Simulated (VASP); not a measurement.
A run of VASP 6.6.1 is set up as follows.

The input INCAR:

```
SYSTEM = Sn7Pd8
PREC     = Accurate       ! precision mode
ENCUT    = 520            ! plane-wave cutoff, eV
EDIFF    = 1E-6           ! SCF threshold, eV
ISMEAR   = 1              ! smearing method
SIGMA    = 0.15           ! smearing width, eV
LREAL    = Auto         
LASPH    = .True.         ! aspherical terms in the spheres
NELM     = 100            ! most SCF steps
ALGO     = Fast           ! electronic algorithm
ISIF     = 2              ! what is computed and relaxed
LWAVE    = .False.        ! write WAVECAR
LCHARG   = .False.        ! write CHGCAR
GGA      = PE             ! functional
NBANDS   = 102            ! bands
```

The input KPOINTS:

```
regular mesh
0
Gamma
  2 2 2
  0 0 0
```

File POSCAR:

```
Sn7Pd8
1.0
    6.3845053100      0.0000000000      0.0000000000
    0.0000000000      7.8111538800      0.0000000000
    0.0000000000      0.0000000000      6.1922618800
Sn Pd
7 8
Direct
    0.6065212279      0.1408414194      0.1506504437
    0.9271172491      0.1332515037      0.7167624829
    0.0750700292      0.3741458746      0.2717121841
    0.3787176739      0.3521570618      0.8185047884
    0.5926535912      0.6466135577      0.2286670085
    0.1087913576      0.8611826247      0.3504664438
    0.6187658727      0.6910946939      0.7453551044
    0.2028760158      0.0907343538      0.0319939634
    0.3086746591      0.1446096207      0.4857149226
    0.6948400518      0.3601814845      0.4886114410
    0.8011585474      0.4213205950      0.9554003230
    0.2121434527      0.6408355381      0.0016520619
    0.2880107245      0.5885465926      0.5161246507
    0.6961219052      0.9336023988      0.4707215322
    0.8437717158      0.8756867558      1.0080022649
```

Potentials or basis: VASP PAW PBE potentials, release 64 (Sn_d, Pd).

Command:

```sh
$ cat potpaw_PBE.64/Sn_d/POTCAR potpaw_PBE.64/Pd/POTCAR > POTCAR
$ mpirun -np 1 vasp_std > vasp.out
```

Question: Predict the pressure.

Answer: 1.6 GPa.

Question: Predict the band gap on the k mesh.

Answer: None (metal or under the smearing width).

Question: Predict the largest force.

Answer: 0.034 eV/Å.

Forces on the atoms (eV/Å):
```
Sn  -0.004  0.011 -0.007
Sn  -0.001 -0.014  0.020
Sn   0.002 -0.009  0.003
Sn   0.000 -0.007  0.016
Sn  -0.001  0.006  0.002
Sn  -0.003 -0.011 -0.010
Sn   0.011  0.010 -0.031
Pd   0.003 -0.009  0.001
Pd   0.009 -0.005 -0.003
Pd  -0.007  0.000  0.006
Pd  -0.006 -0.005 -0.004
Pd  -0.004  0.007 -0.002
Pd  -0.002  0.008 -0.007
Pd  -0.006 -0.007  0.005
Pd   0.008  0.024  0.012
```

Caveat: the k mesh is coarse (spacing up to 0.51 Å⁻¹), so the values aren't converged.

The PBE single point behind this (15 atoms in its input) needed 3.8 min on one MPI rank of AMD EPYC 9R45 (Zen 5). The host was shared with other jobs, which can slow a run.
